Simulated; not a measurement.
**Band table of ZrCu**

```
Zr Cu
1.0
     3.25266    0.00000    0.00000
     0.00000    3.25266    0.00000
     0.00000    0.00000    3.25266
Zr Cu
1 1
Direct
  0.50000 0.50000 0.50000
  0.00000 0.00000 0.00000
```

Atom numbers follow the list: Zr1, Cu2.

The cell is the one relaxed in the Materials Project (mp-2210), not relaxed further here; entries there can be hypothetical.

Spin polarisation is left out, and whether a magnetic state lies lower isn't shown here.

All numbers below come from an electronic-structure code, DFT, LDA, all-electron LAPW, scalar-relativistic.

Sampling and basis: a Γ-centred 13×13×13 k mesh, Fermi–Dirac smearing of 0.08 eV, basis error target 0.5 meV/atom, no spin polarisation.

Path points, in fractions of the reciprocal vectors: Γ (0.000, 0.000, 0.000), X (0.000, 0.500, 0.000), M (0.500, 0.500, 0.000), R (0.500, 0.500, 0.500). Levels in eV from the Fermi level; bands 18 to 28, counted from the lowest band of the run. The gap is zero.

```
# k(1/Å) point b18 b19 b20 b21 b22 b23 b24 b25 b26 b27 b28
0.000 Γ -7.25 -4.16 -4.16 -3.08 -3.08 -3.08 -0.10 -0.10 3.97 3.97 3.97
0.121 - -7.17 -4.14 -4.13 -3.08 -3.08 -3.08 -0.11 -0.08 3.73 3.73 3.96
0.241 - -6.96 -4.07 -4.04 -3.09 -3.09 -3.06 -0.16 -0.04 3.21 3.21 3.95
0.362 - -6.61 -3.98 -3.92 -3.10 -3.10 -3.04 -0.23 -0.05 2.63 2.63 3.93
0.483 - -6.15 -3.85 -3.79 -3.11 -3.11 -3.01 -0.33 -0.21 2.09 2.09 3.90
0.604 - -5.60 -3.72 -3.67 -3.12 -3.12 -2.99 -0.60 -0.43 1.64 1.64 3.88
0.724 - -4.99 -3.60 -3.58 -3.12 -3.12 -2.96 -1.17 -0.53 1.30 1.30 3.85
0.845 - -4.39 -3.59 -3.51 -3.12 -3.12 -2.95 -1.73 -0.60 1.09 1.09 3.84
0.966 X -4.04 -3.68 -3.48 -3.12 -3.12 -2.94 -1.99 -0.63 1.02 1.02 3.83
1.087 - -4.04 -3.69 -3.48 -3.14 -3.05 -2.97 -2.02 -0.55 1.04 1.09 3.78
1.207 - -4.08 -3.74 -3.44 -3.18 -3.04 -2.80 -2.08 -0.34 1.06 1.27 3.63
1.328 - -4.19 -3.82 -3.34 -3.24 -3.15 -2.39 -2.15 -0.01 1.06 1.53 3.44
1.449 - -4.35 -3.92 -3.31 -3.26 -3.16 -2.21 -1.84 0.37 1.02 1.86 3.23
1.570 - -4.53 -4.00 -3.39 -3.36 -2.96 -2.23 -1.22 0.72 0.93 2.19 3.05
1.690 - -4.69 -4.07 -3.45 -3.44 -2.78 -2.20 -0.57 0.81 0.93 2.50 2.90
1.811 - -4.80 -4.12 -3.49 -3.49 -2.67 -2.15 0.05 0.70 0.89 2.71 2.81
1.932 M -4.83 -4.13 -3.51 -3.51 -2.64 -2.12 0.48 0.66 0.66 2.78 2.78
2.102 - -4.77 -4.10 -3.49 -3.46 -2.70 -2.20 -0.13 0.63 1.02 2.66 2.82
2.273 - -4.65 -4.00 -3.44 -3.34 -2.87 -2.49 -0.68 0.55 1.07 2.39 2.91
2.444 - -4.78 -3.85 -3.37 -3.18 -3.12 -2.92 -0.73 0.41 0.91 2.15 3.07
2.615 - -5.32 -3.78 -3.41 -3.28 -3.12 -3.05 -0.42 0.25 0.87 2.11 3.27
2.785 - -6.05 -3.85 -3.70 -3.20 -3.13 -3.00 -0.19 0.10 1.42 2.37 3.51
2.956 - -6.68 -3.99 -3.94 -3.14 -3.10 -3.02 -0.14 -0.01 2.46 2.91 3.74
3.127 - -7.10 -4.11 -4.10 -3.09 -3.09 -3.06 -0.11 -0.07 3.50 3.58 3.91
3.298 Γ -7.25 -4.16 -4.16 -3.08 -3.08 -3.08 -0.10 -0.10 3.97 3.97 3.97
3.507 - -7.03 -4.08 -4.08 -3.10 -3.10 -3.05 -0.09 -0.09 3.24 3.66 3.66
3.716 - -6.42 -3.88 -3.88 -3.15 -3.15 -3.01 -0.02 -0.02 2.06 2.93 2.93
3.925 - -5.52 -3.62 -3.62 -3.24 -3.24 -3.10 0.12 0.12 1.40 2.11 2.11
4.134 - -4.53 -3.39 -3.39 -3.38 -3.33 -3.33 0.00 0.00 1.61 1.78 1.78
4.343 - -3.69 -3.58 -3.41 -3.41 -3.19 -3.19 -0.66 -0.66 2.37 2.37 2.62
4.552 - -3.67 -3.43 -3.43 -3.02 -3.02 -2.96 -1.41 -1.41 3.42 3.42 4.04
4.761 - -3.50 -3.40 -3.40 -2.84 -2.84 -2.56 -2.04 -2.04 3.05 4.60 4.60
4.971 R -3.39 -3.39 -3.39 -2.62 -2.62 -2.42 -2.42 -2.42 2.46 5.36 5.36
5.141 - -3.45 -3.43 -3.39 -2.86 -2.78 -2.38 -2.26 -2.10 2.86 4.62 4.99
5.312 - -3.57 -3.57 -3.39 -3.10 -3.01 -2.33 -1.90 -1.62 3.48 3.91 4.02
5.483 - -3.79 -3.66 -3.38 -3.27 -3.14 -2.29 -1.58 -1.08 2.40 3.07 4.98
5.653 - -3.96 -3.70 -3.38 -3.35 -3.20 -2.25 -1.61 -0.51 1.43 2.67 3.96
5.824 - -4.04 -3.72 -3.44 -3.30 -3.18 -2.20 -2.04 0.05 0.60 2.90 2.92
5.995 - -4.05 -3.71 -3.47 -3.23 -3.10 -2.57 -2.13 -0.05 0.55 1.99 3.37
6.166 - -4.04 -3.69 -3.48 -3.16 -2.99 -2.97 -2.04 -0.48 0.90 1.29 3.72
6.336 X -4.04 -3.68 -3.48 -3.12 -3.12 -2.94 -1.99 -0.63 1.02 1.02 3.83
7.702 R -3.39 -3.39 -3.39 -2.62 -2.62 -2.42 -2.42 -2.42 2.46 5.36 5.36
7.823 - -3.41 -3.40 -3.40 -2.86 -2.62 -2.33 -2.33 -2.29 2.67 4.80 5.35
7.944 - -3.47 -3.44 -3.44 -3.25 -2.63 -2.18 -2.09 -2.09 3.22 3.80 5.34
8.065 - -3.67 -3.57 -3.48 -3.48 -2.63 -2.13 -1.72 -1.72 2.82 4.04 5.31
8.185 - -4.06 -3.70 -3.50 -3.50 -2.63 -2.11 -1.26 -1.26 1.97 5.04 5.20
8.306 - -4.39 -3.85 -3.51 -3.51 -2.63 -2.11 -0.72 -0.72 1.31 4.45 4.45
8.427 - -4.63 -3.99 -3.51 -3.51 -2.64 -2.11 -0.14 -0.14 0.84 3.71 3.71
8.547 - -4.78 -4.09 -3.51 -3.51 -2.64 -2.12 0.40 0.40 0.57 3.07 3.07
8.668 M -4.83 -4.13 -3.51 -3.51 -2.64 -2.12 0.48 0.66 0.66 2.78 2.78
```

The run behind this (2 atoms in its input) took 39 s of wall time on one thread (processor not recorded). The program was a development build.
